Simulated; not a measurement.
**Ge: how the free axis answers a strain**

Ge, P6_3/mmc, a = 3.997 Å, c = 6.596 Å. This isn't the element's structure at ambient conditions. The program: PBEsol, PAW, 420 eV, Γ-centred 18×18×8 mesh on 4 atoms, Gaussian smearing 0.10 eV; no spin polarisation. Series: biaxial strain in the a-b plane, c and atoms relaxed; x is the strain in per cent. y is the change of c in per cent of 6.596 Å.

| x (%) | y (%) |
| --- | --- |
| -4.5 | ? |
| -3.0 | 1.01 |
| -1.5 | 0.47 |
| 0.0 | 0.00 |
| 1.5 | -0.42 |
| 3.0 | -0.87 |
| 4.5 | -1.28 |

Fit y = c1 x + c2 x² to the other rows, say what c1 measures, and predict the missing y.

Least squares on the rows shown. y = −0.3122 x + 0.006697 x². With no stress along c, c1 = −2C13/C33 = -0.312. At x = -4.5 the fit asked for gives 1.54 %. The run gave 1.65 %, so the fit is 0.11 % too low, 3.8 % of the span of the series, against an rms of 0.02 % on the fitted rows. The row lies outside the fitted range. With a term in x³ added, a fit to the same known rows predicts 1.63 %, so most of the miss is curvature that the known rows already hold.

Cost: 7 runs of about 10 core-minutes in all, on Intel Xeon Platinum 8488C (Sapphire Rapids) (shared hosts).